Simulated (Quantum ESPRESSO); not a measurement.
# NbB2 under changes of volume

One of the cells (9.089 Å³/atom); the others are scaled copies at fixed shape and fractional positions:

```
Nb B
1.0
     3.08600    0.00000    0.00000
    -1.54300    2.67255    0.00000
     0.00000    0.00000    3.30600
Nb B
1 2
Direct
  0.00000 0.00000 0.00000
  0.66667 0.33333 0.50000
  0.33333 0.66667 0.50000
```

| Quantity | Value |
| --- | --- |
| Program | Quantum ESPRESSO 7.5 |
| Functional | r2SCAN |
| Potentials or basis | SG15 PBE 1.2 |
| Cutoff | 952 eV |
| Density cutoff | 3810 eV |
| k mesh | 8 × 8 × 6 |
| Occupations | fermi-dirac, width 0.05 eV |
| Spin | no spin polarisation |

| volume (Å³/atom) | energy over the lowest point (meV/atom) | pressure (GPa) |
| --- | --- | --- |
| 8.543 | 50.52 | 25.5 |
| 8.725 | 25.75 | 17.5 |
| 8.907 | 9.60 | 10.3 |
| 9.089 | ? | ? |
| 9.271 | 0.00 | -2.1 |
| 9.452 | 5.17 | -7.5 |
| 9.634 | 16.14 | -12.4 |

Problem. What does the run at 9.089 Å³/atom give?

Solution. Energy over the lowest point 1.26 meV/atom; pressure 3.8 GPa.

Worked out: A Birch-Murnaghan fit of order 3 (a polynomial in V^(-2/3)) to the other rows has its minimum at 9.21 Å³/atom with B0 = V·E''(V) = 295 GPa and B' = 3.9 at fixed shape and positions, which overstates the stiffness. It gives 1.26 meV/atom at 9.089 Å³/atom, against the run's 1.26, and -dE/dV = 4.1 GPa, against 3.8.

Energies are extrapolated to zero smearing.

Caveats: the potentials were made for another functional, which shifts forces and pressure.

Time and hardware: 7 timed runs behind this (r2SCAN single point; inputs of 3 atoms) took 1.8 to 2.7 min of wall time each (median 2 min), on 2 MPI ranks of AMD EPYC 7R43 (Zen 3). Launch command: `OMP_NUM_THREADS=1 mpirun -n 2 pw.x -nk 2 -in pw.in > pw.out`. The hosts were shared with other jobs.
